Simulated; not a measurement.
# Ge2Pt (010): surface energy and levels, part 2 of 2

This session takes Ge2Pt and sets out to cut the (010) surface, relax it and get its surface energy and levels.

DFT PBE, scalar-relativistic, plane waves, PAW.

## Step 5: Relaxing the (010) slab

File input.yaml:

```yaml
crystal:
  lattice:
    - [2.9980981587, 0.0, 0.0]
    - [0.0, 5.8248247689, 0.0]
    - [0.0, 0.0, 26.0111070318]
  atoms:
    - { symbol: Ge, position: [0.0, 0.1692850774, 0.2883383622] }
    - { symbol: Pt, position: [0.5, 0.5, 0.319126076] }
    - { symbol: Ge, position: [0.0, 0.8307149226, 0.3499137899] }
    - { symbol: Ge, position: [0.5, 0.3307149226, 0.4089209782] }
    - { symbol: Pt, position: [0.0, 0.0, 0.439708692] }
    - { symbol: Ge, position: [0.5, 0.6692850774, 0.4704964059] }
    - { symbol: Ge, position: [0.0, 0.1692850774, 0.5295035941] }
    - { symbol: Pt, position: [0.5, 0.5, 0.560291308] }
    - { symbol: Ge, position: [0.0, 0.8307149226, 0.5910790218] }
    - { symbol: Ge, position: [0.5, 0.3307149226, 0.6500862101] }
    - { symbol: Pt, position: [0.0, 0.0, 0.680873924] }
    - { symbol: Ge, position: [0.5, 0.6692850774, 0.7116616378] }
basis:
  ecutwfc: 420
kpoints:
  mp_grid: { grid: [12, 6, 1] }
hamiltonian:
  xc: pbe
scf:
  occupations: { method: gaussian, width: 0.1 }
output:
  forces: true
  eigenvalues: true
  write_density: true
  write_potential: true
  elf: true
  volumetric_format: npy
relax:
  adjacent_minimum: "off"
  f_tol: 0.02
  max_steps: 60
efield:
  axis: 3
  dipole_correction: true
  ramp_width: 0.04
```

Launch:

```console
$ dft run input.yaml --threads 4 --pin off --max-ram 9216MiB --backend cpu --events-out ev --progress --plain --runs-dir out
```

Log:

```text
Warning: RAYON_NUM_THREADS=4 ignored (pool sized by the plan → 4); use --threads N
Engine: dft, aarch64-unknown-linux-gnu
Pseudopotentials: kind: paw
Pseudopotential: Ge, paw, valence charge 14, recommended cutoff 420 eV (normal), Ge.paw
Pseudopotential: Pt, paw, valence charge 18, recommended cutoff 420 eV (normal), Pt.paw
Functional definition: PBE
  parameter kappa = 0.804
  parameter beta = 0.06672455060314922
  exchange = pbe_x(kappa = kappa, mu = beta*pi^2/3)
  correlation = pbe_c(beta = beta)
Crystal: 12 atoms, lattice volume = 454.242 Å³
Basis set: ecut = 420 eV, 8755 PW (Γ), exchange–correlation on 48×80×360 points (8 copies of the dense FFT grid, shifted against one another)
Bands: 111, of which v1, the nominal top of the filled ones, is band 92 counted from 1 (91 counted from 0)
Symmetry: 2 space group operations
k-points: 28 of 72 (time reversal used)
Non-local potential: Ge, projectors of the file, l = 0: 2, l = 1: 2, l = 2: 3, l = 3: 1
Non-local potential: Pt, projectors of the file, l = 0: 3, l = 1: 2, l = 2: 2, l = 3: 1
PAW form: soft (Blöchl's): semilocal exchange-correlation on the pseudo side does not see the compensation charge
PAW one-centre angular grid: Ge, 590 points (default); XC on 64 Gauss nodes
PAW one-centre angular grid: Pt, 590 points (default); XC on 64 Gauss nodes
Initial density: superposition of atomic densities (neutral atoms: chi_scale 0, normalization atom), corrected by the library's trained network
Initial wavefunctions: pseudopotential atomic-orbital guess
Functional: x = pbe(κ = 0.804, μ = 0.2195149727645171), c = pbe(β = 0.06672455060314922)
SCF iter   1: F=—  HF=-84453.715671 eV  |F-HF|=—  |Δ(HF+E_count)|=         —  Δρ=3.10e-3  dr2=6.84e-2  ethr=1.77e-3  p=0.000 e·Å  D=3.57e-15 V/Å  ΔV_dip=-0.00 eV  dr2_dipole=4.15e-8  V_vac-E_F(+/−)=4.56/4.56 eV  ⟨swp⟩=6.6  Hψ=11603  notcnv=0  defer=81
efield: sawtooth ramp at fractional position 0.9800 (placed from the atoms, in the widest stretch of the axis that holds none; the zero of the levels goes with the place), width 0.0400; the density the first Hamiltonian is built on has a dipole p = 0.000 e·Å; the dipole correction subtracts the counter field D = 3.57e-15 V/Å, which shifts the + side's vacuum level by -0.00 eV against the − side's; the planar-averaged density in the ramp window peaks in size at 7.6e-6 e/Å³
preconditioner: auto → LDOS  [metal: Δε(μ)=0.028 eV  Ē_g=18.511 eV  σ=0.100 eV  W_gap=0.16  n_scr=84 (ndim 8)  ℏωp=21.5 eV  f_vac=0.482  D(μ)=5.95/eV (n_scr^D=30)  β→1.0]
SCF iter   2: F=—  HF=-84453.711658 eV  |F-HF|=—  |Δ(HF+E_count)|=   4.01e-3  Δρ=2.15e-3  dr2=3.24e-2  ethr=3.72e-5  p=0.000 e·Å  D=5.65e-6 V/Å  ΔV_dip=-0.00 eV  dr2_dipole=4.03e-8  V_vac-E_F(+/−)=4.55/4.55 eV  ⟨swp⟩=3.0  Hψ=7075  notcnv=0  defer=176
SCF iter   3: F=—  HF=-84453.706727 eV  |F-HF|=—  |Δ(HF+E_count)|=   4.93e-3  Δρ=5.41e-4  dr2=2.74e-3  ethr=1.76e-5  p=0.000 e·Å  D=3.02e-6 V/Å  ΔV_dip=-0.00 eV  dr2_dipole=1.72e-8  V_vac-E_F(+/−)=4.55/4.55 eV  ⟨swp⟩=2.1  Hψ=4113  notcnv=0  defer=176
SCF iter   4: F=—  HF=-84453.706427 eV  |F-HF|=—  |Δ(HF+E_count)|=   3.00e-4  Δρ=1.46e-4  dr2=2.92e-4  ethr=1.49e-6  p=0.000 e·Å  D=1.16e-6 V/Å  ΔV_dip=-0.00 eV  dr2_dipole=3.92e-9  V_vac-E_F(+/−)=4.55/4.55 eV  ⟨swp⟩=2.0  Hψ=3622  notcnv=0  defer=176
SCF iter   5: F=—  HF=-84453.706415 eV  |F-HF|=—  |Δ(HF+E_count)|=   1.27e-5  Δρ=5.54e-5  dr2=3.86e-5  ethr=1.59e-7  p=0.000 e·Å  D=4.73e-7 V/Å  ΔV_dip=-0.00 eV  dr2_dipole=1.63e-10  V_vac-E_F(+/−)=4.55/4.55 eV  ⟨swp⟩=2.0  Hψ=3899  notcnv=0  defer=175
iter 6 did not close the SCF: its close was put off until two iterations running show no level that it waits for move by more than its bar (scf_convergence_deferred on its scf_iter line)
SCF iter   6: F=-84453.706413 eV  HF=-84453.706414 eV  |F-HF|=1.02e-6  |Δ(HF+E_count)|=   1.01e-6  Δρ=1.83e-5  dr2=3.14e-6  ethr=5.43e-9  p=0.000 e·Å  D=1.11e-7 V/Å  ΔV_dip=-0.00 eV  dr2_dipole=1.71e-11  V_vac-E_F(+/−)=4.55/4.55 eV  ⟨swp⟩=21.3  Hψ=32531  notcnv=0
iter 7 did not close the SCF: its close was put off until two iterations running show no level that it waits for move by more than its bar (scf_convergence_deferred on its scf_iter line)
SCF iter   7: F=-84453.706415 eV  HF=-84453.706414 eV  |F-HF|=1.83e-7  |Δ(HF+E_count)|=   7.88e-7  Δρ=5.49e-6  dr2=1.84e-7  ethr=1.71e-9  p=0.000 e·Å  D=3.06e-8 V/Å  ΔV_dip=-0.00 eV  dr2_dipole=1.16e-11  V_vac-E_F(+/−)=4.55/4.55 eV  ⟨swp⟩=11.7  Hψ=24372  notcnv=0
SCF iter   8: F=-84453.706415 eV  HF=-84453.706415 eV  |F-HF|=2.68e-8  |Δ(HF+E_count)|=   2.53e-7  Δρ=1.64e-6  dr2=1.40e-8  ethr=9.98e-11  p=0.000 e·Å  D=1.96e-8 V/Å  ΔV_dip=-0.00 eV  dr2_dipole=1.69e-14  V_vac-E_F(+/−)=4.55/4.55 eV  ⟨swp⟩=9.2  Hψ=21731  notcnv=0
SCF 1 converged in 8 iterations: F = -84453.706415 eV  dr2 = 1.40e-8
relax step   1: F+E_penalty+E_count = -84453.70641466 eV  Δ(F+E_penalty+E_count) = +0.000e0 eV  max|allowed force component| = 4.722e-1 eV/Å  Δτ_max = 0.0000 Å  (8 SCF iters, dr2 threshold 1.00e-5 eV, accepted)
[... 12 lines left out ...]
relax step   2: F+E_penalty+E_count = -84453.80426040 eV  Δ(F+E_penalty+E_count) = -9.785e-2 eV  max|allowed force component| = 1.365e-1 eV/Å  Δτ_max = 0.1404 Å  (6 SCF iters, dr2 threshold 1.39e-5 eV, accepted)
[... 9 lines left out ...]
relax step   3: F+E_penalty+E_count = -84453.81054565 eV  Δ(F+E_penalty+E_count) = -6.285e-3 eV  max|allowed force component| = 4.213e-2 eV/Å  Δτ_max = 0.0286 Å  (6 SCF iters, dr2 threshold 1.17e-6 eV, accepted)
[... 9 lines left out ...]
relax step   4: F+E_penalty+E_count = -84453.81131080 eV  Δ(F+E_penalty+E_count) = -7.652e-4 eV  max|allowed force component| = 8.940e-3 eV/Å  Δτ_max = 0.0126 Å  (6 SCF iters, accepted)
WARN: The output density's exchange-correlation potential varies sharply where the density is thin. Do not read a vacuum level from v_tot or v_xc, or from such a field of the output density. On a cell that repeats whose density bears no net charge and no dipole along the vacuum's axis use v_es (v_loc + v_h of the components); under efield.dipole_correction with no amplitude use v_es + v_field, which holds any external_charges[].barrier, or the levels of the report's work_function block, which leave it out; under a non-zero efield.amplitude the vacuum is tilted and has no level; on a cell that repeats and bears such a dipole with no correction it is tilted too, and efield.dipole_correction with no amplitude gives each side of its ramp a level where efield: is served; in a cell that repeats whose density bears a net charge (total_charge, or a fill off its count) it is curved and has none; of a slab under crystal.periodic whose density bears no net charge use v_es, which has a level on each side, short of where the two are joined; of another it falls or rises all the way out and has none; of a slab beside external_charges read slab_vacuum_level instead, which it has where they leave it neutral. The grid or the basis barely resolves most such structure, and the values can differ between equally converged runs; as a rule a tighter scf.convergence.dr2_threshold does not remove it. Where the density itself ripples (under the LDA too) a higher basis.ecutwfc lessens it. The files hold the spikes' plane waves up to the density's cutoff. Files: v_tot_of_output_density and the like, and their columns of v_z.tsv (output.write_potential); v_xc_of_output_density and the like, and their columns of v_comp_z.tsv (output.write_potential_components). Measured: with its Gaussian average of σ = 0.25 Å subtracted twice, the exchange-correlation potential is over 0.1 eV at 62 of the grid points where the equally averaged density (valence and model cores) is under 1e-3 e/Å³, and 0.225 eV at the most among them, at an averaged density of 1.6e-8 e/Å³. See output.write_potential in the manual, Limitations
SCF converged after 6 iterations
Free energy (F): -84453.811311 eV
Harris-Foulkes:  -84453.811311 eV  (|F-HF|=3.49e-10)
Internal energy: -84453.781369 eV  (E = F + TS)
E sigma→0 (E₀):  -84453.796340 eV
Entropy (-TS):   -0.029942 eV (-2.495 meV/atom)
Fermi energy:    4.306452 eV
Dipole field:    D = 0.000000 V/Å  (p = 0.000000 e·Å, saw-weighted, corrected)
Work function:   Φ+ = 4.5306 eV   Φ− = 4.5306 eV
Levels:          The Fermi level and band energies are counted from a zero that moves with the ramp; work functions are not
--- Per-component energies (eV) ---
  E_band       = -3559.728248
  E_kinetic    = 3440.299731
  E_local      = -239474.539031  (includes V_loc(G=0)·N_el)
  E_nonlocal   = 4134.431463
  E_hartree    = 116854.335465
  E_xc         = -1652.315907
  E_vxc        = -1728.615698  (∫ρ·V_xc dr)
  E_paw        = -53965.416734  (= ΣΔE_a)
  E_vpaw       = -3639.960546  (= ΣTr[D̂ρ^β])
  E_aug_tail   = 0.003484  (compensation charges beyond the density's cutoff)
  E_efield     = 0.000000  (sawtooth field / dipole correction)
  E_vefield    = 0.000000  (∫n·V_field dr)
  E_ewald      = 86209.420160
  E_smearing   = -0.029942  (= −TS)
  E_closure    = 0.000000  (closes the sum)
  Σ components = -84453.811311   (vs F -84453.811311, Δ=0.00e0)
--- Forces (eV/Å), atoms counted from 1 ---
  atom   1  Ge    -0.00000000     0.00727666     0.00893946
  atom   2  Pt    -0.00000000    -0.00041033    -0.00851138
  atom   3  Ge     0.00000000    -0.00636158     0.00101711
  atom   4  Ge     0.00000000     0.00120473     0.00229914
  atom   5  Pt    -0.00000000     0.00169129    -0.00290016
  atom   6  Ge    -0.00000000    -0.00335195     0.00090382
  atom   7  Ge    -0.00000000    -0.00335196    -0.00090380
  atom   8  Pt    -0.00000000     0.00169127     0.00290004
  atom   9  Ge     0.00000000     0.00120478    -0.00229905
  atom  10  Ge     0.00000000    -0.00636167    -0.00101707
  atom  11  Pt    -0.00000000    -0.00041027     0.00851148
  atom  12  Ge    -0.00000000     0.00727660    -0.00893953
  max |Σ_I F_I| component: 9.76e-5 eV/Å
--- Band table (eV; the first three rows and the last of 28) ---
  k-point 0: bands = ["-94.4952", "-94.4952", "-94.3250", "-94.3250", "-48.8384", "-48.8381", "-48.7052", "-48.7052", "-48.6841", "-48.6839", "-48.6269", "-48.6269", "-48.5378", "-48.5378", "-48.4291", "-48.4291", "-20.4705", "-20.4703", "-20.4019", "-20.3997", "-20.3932", "-20.3921", "-20.3690", "-20.3684", "-20.3580", "-20.3568", "-20.3038", "-20.3038", "-20.2831", "-20.2824", "-20.2247", "-20.2235", "-20.2202", "-20.2198", "-20.2166", "-20.2163", "-20.2122", "-20.2093", "-20.1906", "-20.1901", "-20.1884", "-20.1873", "-20.1808", "-20.1805", "-20.1805", "-20.1743", "-20.1659", "-20.1654", "-20.1395", "-20.1395", "-20.0878", "-20.0878", "-20.0799", "-20.0799", "-20.0557", "-20.0557", "-7.9015", "-7.3800", "-6.6166", "-6.0526", "-4.2299", "-4.1565", "-3.8760", "-3.7273", "-2.2294", "-1.8562", "-1.3539", "-1.1919", "-1.0906", "-0.4852", "-0.2766", "-0.0400", "0.2597", "0.4452", "0.6094", "0.7947", "1.0136", "1.1062", "1.1347", "1.1644", "1.1667", "1.2657", "1.4295", "1.4511", "1.8581", "1.8900", "2.0806", "2.0852", "2.0909", "2.6148", "3.7768", "3.8295", "4.8868", "5.3005", "6.1937", "7.2659", "7.8963", "8.1892", "8.2510", "8.3070", "8.6522", "8.8118", "9.2137", "9.2194", "9.5106", "9.6355", "9.9535", "10.1678", "10.8425", "11.2637", "11.9125"]
[... 3 lines left out ...]
--- Relaxed structure (4 steps of the walk, 4 accepted, 0 SCFs on fresh bases) ---
  F+E_penalty+E_count = -84453.81131080 eV   max|allowed force component| = 8.940e-3 eV/Å
  atoms:
    - { symbol: Ge, position: [6.483630588299113e-18, 0.1815938227760357, 0.29231322979949664] }
    - { symbol: Pt, position: [0.49999999999999994, 0.4982066373432731, 0.32339167747182046] }
    - { symbol: Ge, position: [-6.147003728508268e-19, 0.8305047253170836, 0.34932268495846003] }
    - { symbol: Ge, position: [0.49999999999999994, 0.32498244670950416, 0.4102973251958629] }
    - { symbol: Pt, position: [-6.009819682689461e-19, -0.003575995515908203, 0.4398855529547568] }
    - { symbol: Ge, position: [0.49999999999999994, 0.6682883558065629, 0.4702130238825341] }
    - { symbol: Ge, position: [5.796641174271754e-20, 0.16828835726620647, 0.5297869758182795] }
    - { symbol: Pt, position: [0.49999999999999994, 0.49642400548770743, 0.5601144472525896] }
    - { symbol: Ge, position: [-2.562205114945173e-18, 0.824982447687181, 0.5897026742707093] }
    - { symbol: Ge, position: [0.49999999999999994, 0.33050473028034777, 0.6506773152406072] }
    - { symbol: Pt, position: [-4.4955170159561176e-18, -0.0017933604065540293, 0.6766083218899152] }
    - { symbol: Ge, position: [0.49999999999999994, 0.6815938272485602, 0.7076867712649691] }
```

It took 3.1 min on 4 threads of Arm Neoverse V2, shared host; peak memory 1.9 GiB.

The steps of the relaxation:

| step | energy from step 1 (eV/cell) | largest force component (eV/Å) |
| --- | --- | --- |
| 1 | 0.0000 | 0.4722 |
| 2 | -0.0978 | 0.1365 |
| 3 | -0.1041 | 0.0421 |
| 4 | -0.1049 | 0.0089 |

Step 1 is the start.

Read from this run: work function 4.53 eV.

Plane-averaged electrostatic potential energy of an electron across the slab, counted from the Fermi level:

z (Å), V (eV) and a bar:
```
     1.73       4.53 ##############################
     2.31       4.53 ##############################
     2.60       4.53 ##############################
     3.18       4.53 ##############################
     3.47       4.53 ##############################
     4.05       4.53 ##############################
     4.62       4.52 ##############################
     4.91       4.51 ##############################
     5.49       4.42 ##############################
     5.78       4.30 ##############################
     6.36       3.54 ############################
     6.94       0.16 ######################
     7.23      -2.47 ##################
     7.80      -8.63 #######
     8.09     -11.51 #
     8.67     -12.32 
     8.96      -9.70 #####
     9.54      -3.18 ################
    10.12      -2.41 ##################
    10.40      -4.25 ##############
    10.98     -10.35 ####
    11.27     -12.12 
    11.85     -10.77 ###
    12.43      -4.75 #############
    12.72      -2.82 #################
    13.29      -2.82 #################
    13.58      -4.75 #############
    14.16     -10.77 ###
    14.74     -12.12 
    15.03     -10.35 ####
    15.61      -4.25 ##############
    15.90      -2.41 ##################
    16.47      -3.18 ################
    17.05      -9.70 #####
    17.34     -12.32 
    17.92     -11.51 #
    18.21      -8.63 #######
    18.79      -2.47 ##################
    19.07       0.16 ######################
    19.65       3.54 ############################
    20.23       4.30 ##############################
    20.52       4.42 ##############################
    21.10       4.51 ##############################
    21.39       4.52 ##############################
    21.96       4.53 ##############################
    22.54       4.53 ##############################
    22.83       4.53 ##############################
    23.41       4.53 ##############################
    23.70       4.53 ##############################
    24.28       4.53 ##############################
```

Density in a lattice plane of the grid's cell (edges 5.82 and 26.01 Å, at 0.000 of the third edge), which holds Ge and Pt.

Ten even steps from ' ' (-0.01 e/Å³) to '@' (53.15 e/Å³):
```
            
            
            
            
            
            
            
          ==
            
            
..          
            
          @@
  **        
            
            
            
            
            
            
```
Columns run along the first of these edges and rows up along the second, over one cell in 6 and 20 even steps from the bottom left corner. Atoms in the plane (fractional): Ge at (0.18, 0.29), Ge at (0.83, 0.35), Pt at (1.00, 0.44), Ge at (0.17, 0.53), Ge at (0.82, 0.59), Pt at (1.00, 0.68).

ELF in the same plane.

Ten even steps from ' ' (0.00) to '@' (0.72):
```
            
            
            
            
....    ::::
%%==::..====
##==++..::==
**....::++  
@@..++--====
**++==..::::
@@==::..====
======  ..**
**::::::++..
%%  ++--==++
@@%%##..    
::==..      
            
            
            
            
```
Columns run along the first of these edges and rows up along the second, over one cell in 6 and 20 even steps from the bottom left corner. Atoms in the plane (fractional): Ge at (0.18, 0.29), Ge at (0.83, 0.35), Pt at (1.00, 0.44), Ge at (0.17, 0.53), Ge at (0.82, 0.59), Pt at (1.00, 0.68).

Both are smooth fields of the valence electrons: close to the nuclei they are not physical.

Maxima of ELF outside the ion cores: 0.78 beside Ge, off the lines to its neighbours, 1.4 Å from Ge; 0.75 on the Ge–Ge line, 1.2 Å from Ge; 0.72 between the atoms, 1.3 Å from Ge.

## Step 6: What the (010) slab gives

γ = (E_slab − N E_bulk) / (2A); here N = 12 and A = 17.46 Å².

|  | as cut | relaxed |
| --- | --- | --- |
| surface energy, mean of both faces | 1.06 J/m² | 1.02 J/m² |
| work function | 4.55 eV | 4.53 eV |
| dipole along +c (e·Å/cell) | 0.000 | 0.000 |

How the layers moved (bottom to top):

```csv
plane,atoms,"spacing to the next, as cut (Å)",relaxed (Å),change (%),rumpling (Å)
1,Ge,0.801,0.808,+0.9,0.000
2,Pt,0.801,0.674,-15.8,0.000
3,Ge,1.535,1.586,+3.3,0.000
4,Ge,0.801,0.770,-3.9,0.000
5,Pt,0.801,0.789,-1.5,0.000
6,Ge,1.535,1.550,+1.0,0.000
7,Ge,0.801,0.789,-1.5,0.000
8,Pt,0.801,0.770,-3.9,0.000
9,Ge,1.535,1.586,+3.3,0.000
10,Ge,0.801,0.674,-15.8,0.000
11,Pt,0.801,0.808,+0.9,0.000
12,Ge,,,,0.000
```

## Step 7: Summary of results

This closing draws on all 2 parts.

| quantity | value |
| --- | --- |
| surface energy, (010), cut with Ge on top | 1.02 J/m² |
| work function, (010), cut with Ge on top | 4.53 eV |

**Reading.** On (010) the top spacing expands by 0.9 %, and relaxation gains 0.048 J/m² a face. Another spacing, gap 10 from the bottom, changes more, by -15.8 %. Spin-orbit coupling is left out for Pt.
